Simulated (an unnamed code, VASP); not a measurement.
**NiO in VASP and in the unnamed code**

```
Ni O
1.0
     0.00000    2.10700    2.10700
     2.10700    0.00000    2.10700
     2.10700    2.10700    0.00000
Ni O
1 1
Direct
  0.00000 0.00000 0.00000
  0.50000 0.50000 0.50000
```

Alike in both runs: task single point; functional PBE; k mesh 14 × 14 × 14; occupations gaussian, width 0.05 eV; no spin polarisation.

|  | VASP | unnamed code |
| --- | --- | --- |
| version | VASP 6.6.1 | unnamed code |
| potentials or method | VASP PAW PBE potentials, release 64 (Ni, O) | scalar-relativistic, plane waves, PAW |
| plane-wave cutoff (eV) | 520 | 420 |
| valence electrons in the cell | 16 | 24 |

The unnamed code gave:

```
gap on the k mesh at the Fermi level (eV) : none
pressure (GPa)                            : -7.4
```

**Question.** Which values does VASP return?

**Answer.** gap on the k mesh at the Fermi level (eV): none; pressure (GPa): -7.3.

A gap of «none» marks a metal or a gap that the smearing closes. The functional is the same, so the differences come from potentials, cutoffs and numerics. The two sets of potentials don't hold the same shells in valence.

Caveats: the run has no spin polarisation; semilocal functionals often make such compounds metallic where correlation or magnetic order opens a gap, which also shifts bond lengths. Spin polarisation is off, so any magnetic state and its effect on volume and gap are missing.

How long it took:

|  | VASP | unnamed code |
| --- | --- | --- |
| wall time | not given | 1 s |
| run on | 1 core | 1 thread |
| processor | Intel Xeon Platinum 8488C (Sapphire Rapids) | Intel Xeon 6975P-C (Granite Rapids) |
| launch command | `mpirun -np 1 vasp_std > vasp.out` | `dft run input.yaml --threads 1 --pin off --max-ram 2560MiB --backend cpu --events-out ev --progress --plain --runs-dir out` |

Each time is that of a single run on a host shared with other jobs, which can slow it. A run may also have computed things that aren't shown. The unnamed code was a development build.
